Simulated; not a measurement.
# MgTe (F-43m): further runs, part 2 of 2

## 3. Relaxation of cell and atoms, PBEsol

Contents of input.yaml:

```yaml
crystal:
  lattice:
    - [0.0, 3.2319988239, 3.2319988239]
    - [3.2319988239, 0.0, 3.2319988239]
    - [3.2319988239, 3.2319988239, 0.0]
  atoms:
    - { symbol: Te, position: [0.25, 0.25, 0.25] }
    - { symbol: Mg, position: [0.0, 0.0, 0.0] }
hamiltonian:
  xc: pbesol
  pseudopotentials: { kind: paw }
kpoints:
  mp_grid: { grid: [7, 7, 7] }
scf:
  occupations: { method: fermi_dirac, width: 0.05 }
output:
  forces: true
  stress: true
  eigenvalues: true
  write_density: true
  write_potential: true
  elf: true
  volumetric_format: npy
relax:
  f_tol: 0.01
  max_steps: 40
  cell: { stress_tol: 0.05 }
```

Potentials or basis: built-in PAW.

Command:

```bash
dft run input.yaml --threads 2 --pin off --max-ram 5632MiB --backend cpu --events-out ev --progress --plain --runs-dir out
```

Log:

```text
Warning: RAYON_NUM_THREADS=2 ignored (pool sized by the plan → 2); use --threads N
Engine: dft, aarch64-unknown-linux-gnu
Pseudopotentials: kind: paw
Pseudopotential: Te, paw, valence charge 16, recommended cutoff 420 eV (normal), Te.paw
Pseudopotential: Mg, paw, valence charge 10, recommended cutoff 420 eV (normal), Mg.paw
Functional definition: PBEsol
  exchange = pbesol_x
  correlation = pbesol_c
Crystal: 2 atoms, lattice volume = 67.522 Å³
Basis set: ecut = 420 eV, 1363 PW (Γ), exchange–correlation on 64×64×64 points (8 copies of the dense FFT grid, shifted against one another)
Bands: 17, of which v1, the nominal top of the filled ones, is band 13 counted from 1 (12 counted from 0)
[... 81 lines left out ...]
  atom   2  Mg    -0.00000000    -0.00000000    -0.00000000
  max |Σ_I F_I| component: 8.11e-17 eV/Å
--- Stress (GPa, compression-positive) ---
       -0.002009      -0.000000      -0.000000
       -0.000000      -0.002009       0.000000
       -0.000000       0.000000      -0.002009
  P = ⅓ Tr σ = -0.0020 GPa (-0.020 kbar)
--- Band table (eV; the first three rows and the last of 20) ---
  k-point 0: bands = ["-70.3790", "-37.3208", "-37.3208", "-37.3208", "-30.7285", "-30.7285", "-30.7285", "-30.7200", "-30.7200", "-5.9483", "4.3126", "4.3126", "4.3126", "6.6599", "9.7661", "9.7661", "9.7661"]
  k-point 1: bands = ["-70.3790", "-37.3208", "-37.3208", "-37.3208", "-30.7286", "-30.7285", "-30.7285", "-30.7200", "-30.7200", "-5.8495", "3.3359", "4.2209", "4.2209", "7.4398", "9.7207", "9.9760", "9.9760"]
  k-point 2: bands = ["-70.3790", "-37.3209", "-37.3208", "-37.3208", "-30.7287", "-30.7283", "-30.7283", "-30.7199", "-30.7199", "-5.6055", "1.9884", "4.0371", "4.0371", "7.6961", "10.0596", "10.0596", "10.7043"]
  k-point 19: bands = ["-70.3790", "-37.3209", "-37.3208", "-37.3208", "-30.7288", "-30.7283", "-30.7279", "-30.7200", "-30.7197", "-5.1512", "1.5696", "2.3069", "3.0877", "8.4302", "9.8487", "10.8018", "11.1671"]
--- Relaxed structure (3 steps of the walk, 3 accepted, 1 SCFs on fresh bases) ---
  F+E_penalty+E_count = -8815.21338425 eV   max|allowed force component| = 3.809e-17 eV/Å   (the final SCF, on the basis selected at the relaxed cell)
  cell:  # Å, volume = 66.7400 Å³
    - [1.1974124277304636e-33, 3.2194777044590523, 3.2194777044590523]
    - [3.2194777044590523, 8.101641532303988e-33, 3.2194777044590523]
    - [3.2194777044590523, 3.2194777044590523, 6.139923299639185e-33]
  atoms:
    - { symbol: Te, position: [0.25, 0.25, 0.25] }
    - { symbol: Mg, position: [-9.732941585778914e-34, 1.1321993273253023e-33, 1.013020450764744e-33] }
```

It took 6.6 s on 2 threads of Arm Neoverse V1, shared host; peak memory 0.34 GiB.

What came out:

```
Free energy                            : -8815.2134 eV
Relaxed volume                         : 33.37 Å³/atom
Relaxed cell                           : a = 4.553 Å, b = 4.553 Å, c = 4.553 Å, α = 60.00°, β = 60.00°, γ = 60.00°
Space group after relaxing (to 0.05 Å) : F-43m (No. 216)
Energy gained by relaxing              : 0.5 meV/atom
Ionic steps                            : 4
Pressure after relaxing                : 0.0 GPa
Band gap on the k mesh                 : 2.35 eV, direct
```

The path:
| step | energy change (eV) | largest force (eV/Å) | volume (Å³) |
| --- | --- | --- | --- |
| 1 | 0.0000 | 0.0000 | 67.52 |
| 2 | -0.0010 | 0.0000 | 66.54 |
| 3 | -0.0011 | 0.0000 | 66.74 |
| 4 | -0.0010 | 0.0000 | 66.74 |

Final structure:
```yaml
crystal:
  lattice:
    - [0.00000, 3.21948, 3.21948]
    - [3.21948, 0.00000, 3.21948]
    - [3.21948, 3.21948, 0.00000]
  atoms:
    - { symbol: Te, position: [0.25000, 0.25000, 0.25000] }
    - { symbol: Mg, position: [0.00000, 0.00000, 0.00000] }
```

Caveat: odd divisions of the mesh miss points on the zone boundary, where band edges often lie, so the gap on the mesh can be too wide; the plane-wave basis is chosen anew once the cell has moved, so the energies of steps on either side of that aren't comparable; spin-orbit coupling is left out, which moves the levels of the heavy elements; the PAW data sets come from PBE, with cores solved anew for the run's functional, which leaves a small shift of forces and pressure.

## 4. Relaxation of cell and atoms, revPBE

Changes to input.yaml since step 3:

```diff
@@ -9,3 +9,3 @@
 hamiltonian:
-  xc: pbesol
+  xc: revpbe
   pseudopotentials: { kind: paw }
```

Command:

```bash
dft run input.yaml --threads 2 --pin off --max-ram 5632MiB --backend cpu --events-out ev --progress --plain --runs-dir out
```

Run time: 5.7 s. Hardware: 2 threads of Arm Neoverse V2, shared host; peak memory 0.34 GiB.

Results (log left out):

```
Free energy                            : -8913.9215 eV
Relaxed volume                         : 35.42 Å³/atom
Relaxed cell                           : a = 4.644 Å, b = 4.644 Å, c = 4.644 Å, α = 60.00°, β = 60.00°, γ = 60.00°
Space group after relaxing (to 0.05 Å) : F-43m (No. 216)
Energy gained by relaxing              : 8.1 meV/atom
Ionic steps                            : 4
Pressure after relaxing                : 0.0 GPa
Band gap on the k mesh                 : 2.36 eV, direct
```

The path:
| step | energy change (eV) | largest force (eV/Å) | volume (Å³) |
| --- | --- | --- | --- |
| 1 | 0.0000 | 0.0000 | 67.52 |
| 2 | -0.0150 | 0.0000 | 71.56 |
| 3 | -0.0159 | 0.0000 | 70.84 |
| 4 | -0.0162 | 0.0000 | 70.84 |

Final structure:
```yaml
crystal:
  lattice:
    - [0.00000, 3.28404, 3.28404]
    - [3.28404, 0.00000, 3.28404]
    - [3.28404, 3.28404, 0.00000]
  atoms:
    - { symbol: Te, position: [0.25000, 0.25000, 0.25000] }
    - { symbol: Mg, position: [0.00000, 0.00000, 0.00000] }
```

Levels at points of the mesh, in eV from the valence-band top:
| k point | band 10 | band 11 | band 12 | band 13 | band 14 | band 15 | band 16 | band 17 |
| --- | --- | --- | --- | --- | --- | --- | --- | --- |
| (0.00, 0.00, 0.00) | -9.99 | 0.00 | 0.00 | 0.00 | 2.36 | 5.46 | 5.46 | 5.46 |

Caveat: odd divisions of the mesh miss points on the zone boundary, where band edges often lie, so the gap on the mesh can be too wide; the plane-wave basis is chosen anew once the cell has moved, so the energies of steps on either side of that aren't comparable; spin-orbit coupling is left out, which moves the levels of the heavy elements; the PAW data sets come from PBE, with cores solved anew for the run's functional, which leaves a small shift of forces and pressure.

## 5. Relaxation of cell and atoms, BLYP

Changes to input.yaml since step 4:

```diff
@@ -9,3 +9,3 @@
 hamiltonian:
-  xc: revpbe
+  xc: blyp
   pseudopotentials: { kind: paw }
@@ -19,6 +19,2 @@
   eigenvalues: true
-  write_density: true
-  write_potential: true
-  elf: true
-  volumetric_format: npy
 relax:
```

Command:

```bash
dft run input.yaml --threads 2 --pin off --max-ram 5632MiB --backend cpu --events-out ev --progress --plain --runs-dir out
```

Wall time 5.2 s (2 threads of Arm Neoverse V2, shared host); peak memory 0.34 GiB.

Results (log left out):

```yaml
Free_energy: -8926.1479 eV
Relaxed_volume: 35.74 Å³/atom
Relaxed_cell: a = 4.659 Å, b = 4.659 Å, c = 4.659 Å, α = 60.00°, β = 60.00°, γ = 60.00°
Space_group_after_relaxing_to_0.05_Å: F-43m (No. 216)
Energy_gained_by_relaxing: 11.3 meV/atom
Ionic_steps: 4
Pressure_after_relaxing: 0.0 GPa
Band_gap_on_the_k_mesh: 2.24 eV, direct
```

The path:
| step | energy change (eV) | largest force (eV/Å) | volume (Å³) |
| --- | --- | --- | --- |
| 1 | 0.0000 | 0.0000 | 67.52 |
| 2 | -0.0211 | 0.0000 | 72.31 |
| 3 | -0.0223 | 0.0000 | 71.49 |
| 4 | -0.0226 | 0.0000 | 71.49 |

Final structure:
```
Te Mg
1.0
     0.00000    3.29410    3.29410
     3.29410    0.00000    3.29410
     3.29410    3.29410    0.00000
Te Mg
1 1
Direct
  0.25000 0.25000 0.25000
  0.00000 0.00000 0.00000
```

Levels at points of the mesh, in eV from the valence-band top:
| k point | band 9 | band 10 | band 11 | band 12 | band 13 | band 14 | band 15 | band 16 | band 17 |
| --- | --- | --- | --- | --- | --- | --- | --- | --- | --- |
| (0.00, 0.00, 0.00) | -34.92 | -10.03 | 0.00 | 0.00 | 0.00 | 2.24 | 5.46 | 5.46 | 5.46 |

Caveat: odd divisions of the mesh miss points on the zone boundary, where band edges often lie, so the gap on the mesh can be too wide; the plane-wave basis is chosen anew once the cell has moved, so the energies of steps on either side of that aren't comparable; spin-orbit coupling is left out, which moves the levels of the heavy elements; the PAW data sets come from PBE, with cores solved anew for the run's functional, which leaves a small shift of forces and pressure. Expect the measured gap to be larger: semilocal functionals such as BLYP lack the derivative discontinuity.

## 6. Single point, PBE

Changes to input.yaml since step 5:

```diff
@@ -9,3 +9,3 @@
 hamiltonian:
-  xc: blyp
+  xc: pbe
   pseudopotentials: { kind: paw }
@@ -14,3 +14,3 @@
 scf:
-  occupations: { method: fermi_dirac, width: 0.05 }
+  occupations: { method: gaussian, width: 0.012 }
 output:
@@ -19,5 +19,5 @@
   eigenvalues: true
-relax:
-  f_tol: 0.01
-  max_steps: 40
-  cell: { stress_tol: 0.05 }
+  write_density: true
+  write_potential: true
+  elf: true
+  volumetric_format: npy
```

Potentials or basis: built-in PAW.

Command:

```bash
dft run input.yaml --threads 2 --pin off --max-ram 5632MiB --backend cpu --events-out ev --progress --plain --runs-dir out
```

Run time: 1.5 s. Hardware: 2 threads of Arm Neoverse V2, shared host; peak memory 0.32 GiB.

Results (log left out):

* Free energy: -8905.5200 eV
* Pressure: 0.7 GPa
* Band gap on the k mesh: 2.42 eV, direct

Levels at points of the mesh, in eV from the valence-band top:
| k point | band 10 | band 11 | band 12 | band 13 | band 14 | band 15 | band 16 | band 17 |
| --- | --- | --- | --- | --- | --- | --- | --- | --- |
| (0.00, 0.00, 0.00) | -10.18 | 0.00 | 0.00 | 0.00 | 2.42 | 5.47 | 5.47 | 5.47 |

Caveat: odd divisions of the mesh miss points on the zone boundary, where band edges often lie, so the gap on the mesh can be too wide; spin-orbit coupling is left out, which moves the levels of the heavy elements. As with any semilocal functional, this PBE gap is likely too small.

## 7. Overview

| task | level | cell | smearing | gap on the mesh (eV) | pressure (GPa) | relaxed volume (Å³/atom) |
| --- | --- | --- | --- | --- | --- | --- |
| relaxation of cell and atoms | LDA | relaxed | fermi-dirac 0.05 eV | 2.38 | 0.0 | 32.32 |
| relaxation of cell and atoms | PBEsol | relaxed | fermi-dirac 0.05 eV | 2.35 | 0.0 | 33.37 |
| relaxation of cell and atoms | revPBE | relaxed | fermi-dirac 0.05 eV | 2.36 | 0.0 | 35.42 |
| relaxation of cell and atoms | BLYP | relaxed | fermi-dirac 0.05 eV | 2.24 | 0.0 | 35.74 |
| single point | PBE | as given | gaussian 0.012 eV | 2.42 | 0.7 | - |

Alike in all rows: potentials or basis built-in PAW; no spin polarisation; k mesh 7 × 7 × 7; cutoff (eV) 420.

Caveats: odd divisions of the mesh miss points on the zone boundary, where band edges often lie, so the gap on the mesh can be too wide; spin-orbit coupling is left out, which moves the levels of the heavy elements; the plane-wave basis is chosen anew once the cell has moved, so the energies of steps on either side of that aren't comparable (some runs); the PAW data sets come from PBE, with cores solved anew for the run's functional, which leaves a small shift of forces and pressure (some runs).

Absolute energies hang on the potentials; compare differences alone.
